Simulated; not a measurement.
## Computed properties of YbMg2Sb2

```
Yb Mg Sb
1.0
     4.65000    0.00000    0.00000
    -2.32500    4.02702    0.00000
     0.00000    0.00000    7.54000
Yb Mg Sb
1 2 2
Direct
  0.00000 0.00000 0.00000
  0.66667 0.33333 0.63170
  0.33333 0.66667 0.36830
  0.66667 0.33333 0.24529
  0.33333 0.66667 0.75471
```

Atom numbers follow the list: Yb1, Mg2, Mg3, Sb4, Sb5.

The cell is COD entry 7222677, as deposited and not checked against the literature; nothing was relaxed.

Semilocal functionals without a Hubbard term describe localised f shells poorly; where the shell is localised, the real material differs.

No spin–orbit coupling, which matters for the heavy atoms here.

Levels of theory: DFT, PBE, all-electron LAPW, scalar-relativistic; DFT, PBE, PAW with the program's default frozen-core files, scalar-relativistic.

For LAPW: a Γ-centred 9×9×5 k mesh, Fermi–Dirac smearing of 0.08 eV, basis error target 1 meV/atom, no spin polarisation. PAW takes a cutoff of 420 eV at this cell. The runs share mesh, smearing and spin set-up. Values come from LAPW unless marked.

```yaml
Pressure_at_this_cell: 0.31 GPa
Stress_xx_yy_zz_compression_positive: 0.55, 0.55, -0.18 GPa
Largest_force: 0.196 eV/Å on Sb4
Löwdin_charges_with_0.40_e_of_the_cell_spilling_out_of_the_atomic_basis_so_their_sizes_and_signs_hang_on_that_basis: Yb1 -0.10, Mg2 1.34, Sb4 -1.09 e
Bader_charges_from_the_PAW_run: Yb1 +1.35, Mg2 +1.48, Sb4 -2.15 e
Volume_per_atom: 28.24 Å³
```

Cost: of two timed runs behind this (inputs of 5 atoms), the shorter took 24 s of wall time and the longer 38 s, on 2 threads (processor not recorded). The program was a development build.
